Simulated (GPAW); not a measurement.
A run of GPAW 26.7.0:

File run.py:

```python
from ase import Atoms
from ase.dft.bandgap import bandgap
from ase.io import write
from gpaw import GPAW, PW

atoms = Atoms(['Si', 'Si', 'Si', 'O', 'O', 'O', 'O', 'O', 'O'],
              cell=[[5.0610887587, 0.0, 0.0],
                    [-2.5305443793, 4.3830314358, 0.0],
                    [0.0, 0.0, 5.54050141]],
              scaled_positions=[[0.5, 0.0, 0.0],
                                [0.5, 0.5, 0.3333333333],
                                [0.0, 0.5, 0.6666666667],
                                [0.41725657, 0.208628285, 0.1666666667],
                                [0.791371715, 0.208628285, 0.8333333333],
                                [0.208628285, 0.41725657, 0.5],
                                [0.58274343, 0.791371715, 0.1666666667],
                                [0.208628285, 0.791371715, 0.8333333333],
                                [0.791371715, 0.58274343, 0.5]],
              pbc=True)

calc = GPAW(mode=PW(800),
            xc='TB09',
            kpts={'size': (4, 4, 4), 'gamma': True},
            occupations={'name': 'fermi-dirac', 'width': 0.05},
            nbands=43,
            convergence={'density': 1e-05, 'energy': 1e-05},
            eigensolver='cg',
            maxiter=150,
            txt='gpaw.txt')
atoms.calc = calc
energy = atoms.get_potential_energy()
calc.write('gs.gpw')
write('result.traj', atoms)
print('Fermi level:', round(calc.get_fermi_level(), 4), 'eV')
print(f'Gap: {bandgap(calc)[0]:.4f} eV, direct: {bandgap(calc, direct=True)[0]:.4f} eV')
```

Potentials or basis: GPAW PAW data sets for LDA (gpaw-data 1.2.1), pw.

Command:

```sh
$ OMP_NUM_THREADS=1 python run.py
```

Hardware: 1 thread of Arm Neoverse V2, with other jobs on the host.

Q: How long does it take, and how much memory?

A: Wall time 10 min on 1 thread of Arm Neoverse V2 (shared host), peak memory 0.43 GiB. Counts: scf iterations 51.
